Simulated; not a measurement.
Crystal: YSb.

```
CELL_PARAMETERS angstrom
0.00000 3.09500 3.09500
3.09500 0.00000 3.09500
3.09500 3.09500 0.00000
ATOMIC_POSITIONS crystal
Sb 0.00000 0.00000 0.00000
Y 0.50000 0.50000 0.50000
```

Base run:

```yaml
Program: an electronic-structure code
Functional: LDA
Potentials_or_basis: all-electron LAPW, relativistic spinors
Cutoff: 183 eV
Density_cutoff: 732 eV
Basis_error_allowed: 0.001 eV/atom
k_mesh: 6 × 6 × 6
Occupations: fermi-dirac, width 0.05 eV
Spin: spin-orbit coupling, no magnetisation
```

Its results: pressure -4.0 GPa.

Problem. The run is repeated on the same cell with these changes: functional from LDA to PBEsol. What comes out?

Solution. Pressure -2.2 GPa.

PBEsol binds less tightly than LDA, so the same cell stands under more pressure.

Caveats: the k mesh is thin for a metal, which can move the energy by tens of meV per atom.

Not every run made on this cell is shown here.

Time and hardware: of two timed runs behind this (inputs of 2 atoms), the shorter took 77 s of wall time and the longer 92 s, on one thread of Arm Neoverse V1 or Arm Neoverse V2. The hosts were shared, so the times are rough. The program was a development build.
